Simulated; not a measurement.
# Ir: the effect of functional

Crystal: Ir.

```
Ir
1.0
     0.00000    1.87650    1.87650
     1.87650    0.00000    1.87650
     1.87650    1.87650    0.00000
Ir
1
Direct
  0.00000 0.00000 0.00000
```

The cell isn't the ideal one: volume scaled by 0.94.

Alike in all runs:

```yaml
Program: an electronic-structure code
Task: single point
Potentials_or_basis: all-electron LAPW, scalar-relativistic
Cutoff: 299 eV (chosen from the basis error)
Basis_error_allowed: 0.001 eV/atom
k_mesh: 12 × 12 × 12
Occupations: fermi-dirac, width 0.05 eV
Spin: no spin polarisation
```

```tsv
functional	pressure (GPa)
LDA	?
PBEsol	27.0
r2SCAN	32.3
```

Question: What does the run with functional LDA give?

Answer: Pressure 20.4 GPa.

Time and hardware: 3 timed runs behind this needed 14 to 17 s of wall time each, on one thread of Arm Neoverse N1. The hosts were shared, and the program was a development build.
